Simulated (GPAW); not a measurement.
TiOs:

```
CELL_PARAMETERS angstrom
3.08000 0.00000 0.00000
0.00000 3.08000 0.00000
0.00000 0.00000 3.08000
ATOMIC_POSITIONS crystal
Os 0.00000 0.00000 0.00000
Ti 0.50000 0.50000 0.50000
```

Base run:

- Program: GPAW 26.7.0
- Functional: PBE
- Potentials or basis: GPAW PAW data sets (gpaw-data 1.2.1)
- Cutoff: 600 eV
- Basis: pw
- k mesh: 9 × 9 × 9
- Occupations: fermi-dirac, width 0.05 eV
- Spin: no spin polarisation

Its results: band gap on the k mesh none (metal or under the smearing width); pressure 3.2 GPa.

Problem. The run is repeated on the same cell with these changes: hubbard terms from none to Os d U = 2 eV, Ti d U = 2 eV. What comes out?

Solution. Band gap on the k mesh none (metal or under the smearing width); pressure 5.3 GPa.

Caveats: the density grid can change from cell to cell, which puts small steps into energies and stress (some runs); U without spin polarisation on a metal has little footing (some runs); the U is typed as a test and isn't derived for this compound (some runs).

Of two timed runs behind this (inputs of 2 atoms), the shorter took 18 s of wall time and the longer 1.8 min, on one thread of Arm Neoverse V2. Among them: PBE single point, 18 s. The hosts were shared, so the times are rough.
